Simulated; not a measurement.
## P2O3: field gradients at two levels of theory

Cell: a structure deposited in the COD.

Space group P2_1/m (No. 11); a = 6.4300, b = 7.8870, c = 6.8120 Å, β = 106.01°.

| site | Wyckoff | site symmetry | x | y | z |
| --- | --- | --- | --- | --- | --- |
| P1 | 2e | m | 0.7413 | 0.2500 | 0.4892 |
| P3 | 2e | m | 0.3524 | 0.2500 | 0.6415 |
| P5 | 4f | 1 | 0.7435 | 0.4372 | 0.8645 |
| O9 | 2e | m | 0.8116 | 0.2500 | 0.9708 |
| O11 | 4f | 1 | 0.4788 | 0.4103 | 0.7803 |
| O15 | 4f | 1 | 0.8077 | 0.4105 | 0.6499 |
| O19 | 2e | m | 0.4775 | 0.2500 | 0.4597 |

One atom of each set is listed.

First run. Level of theory: DFT, PBE, plane waves and PAW, scalar-relativistic, 420 eV cutoff, Γ-centred 4×3×4 k-points, Fermi–Dirac smearing 0.01 eV.

```csv
site,V_zz (10²¹ V/m²),η
P1,-16.67,0.01
P3,-16.43,0.01
P5,-16.45,0.02
O9,11.71,0.42
O11,11.51,0.45
O15,11.53,0.42
O19,11.68,0.45
```

Second run. The same atoms and settings, except that the functional is r2SCAN and the cutoff is 500 eV.

(1) What does the second run give?

Results:

(1) 

```tsv
site	V_zz	η	change of V_zz
P1	-17.11	0.01	-0.44
P3	-16.88	0.01	-0.45
P5	-16.90	0.02	-0.45
O9	12.23	0.42	+0.52
O11	11.98	0.45	+0.47
O15	12.01	0.42	+0.48
O19	12.16	0.44	+0.48
```

The largest change of V_zz is on O9, from 11.71 to 12.23. In per cent, |V_zz| changes by +3 on P, +4 on O (all sites that start above 0.5).

For the first run: At this cell the principal stresses reach 5 GPa in size with PBE, which can matter for small gradients. The largest force is 0.7 eV/Å, so the atoms aren't at the calculated equilibrium and relaxing them would move these values.
For the second run: The largest force is 0.3 eV/Å, so the atoms aren't at the calculated equilibrium and relaxing them would move these values.

Run times: of two timed runs behind this (inputs of 20 atoms), the shorter needed 27 s of wall time and the longer 57 s, on 4 threads of Arm Neoverse N1. Launch command: `dft run input.yaml --threads 4 --pin off --max-ram 8192MiB --backend cpu --events-out ev --progress --plain --runs-dir out`. The hosts were shared, and the program was a development build.
